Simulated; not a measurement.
Crystal: YbSe.

```xyz
2
Lattice="0.0000 2.9335 2.9335 2.9335 0.0000 2.9335 2.9335 2.9335 0.0000" Properties=species:S:1:pos:R:3 pbc="T T T"
Yb    0.0000    0.0000    0.0000
Se    2.9335    2.9335    2.9335
```

Base run:

```yaml
Program: an electronic-structure code
Functional: PBEsol
Potentials_or_basis: built-in PAW
Cutoff: "420 eV (not typed: the program's choice for these potentials)"
k_mesh: 8 × 8 × 8
Occupations: fermi-dirac, width 0.05 eV
Spin: collinear spin, ferromagnetic start
Starting_moments: "[1.0, 0.0] μB"
Hubbard_terms: Yb f U = 1 eV
```

Its results: band gap on the k mesh none (metal or under the smearing width); pressure -2.9 GPa; net moment 0.00 μB per cell.

**Question.** The run is repeated on the same cell with these changes: hubbard terms from Yb f U = 1 eV to Yb f U = 2 eV. What comes out?

**Answer.** Band gap on the k mesh none (metal or under the smearing width); pressure -2.2 GPa; net moment 0.00 μB per cell.

Caveats: the magnetic or orbital state may not be the lowest; spin-orbit coupling is left out, which moves the levels of the heavy elements; the PAW data sets come from PBE, with cores solved anew for the run's functional, which leaves a small shift of forces and pressure; the starting moments weren't kept (some runs).

Time and hardware: of two timed runs behind this (inputs of 2 atoms), the shorter took 7.5 s of wall time and the longer 28 s, on 2 threads of Arm Neoverse V2. Launch command: `dft run input.yaml --threads 2 --pin off --max-ram 5632MiB --backend cpu --events-out ev --progress --plain --runs-dir out`. The hosts were shared with other jobs. The program was a development build.
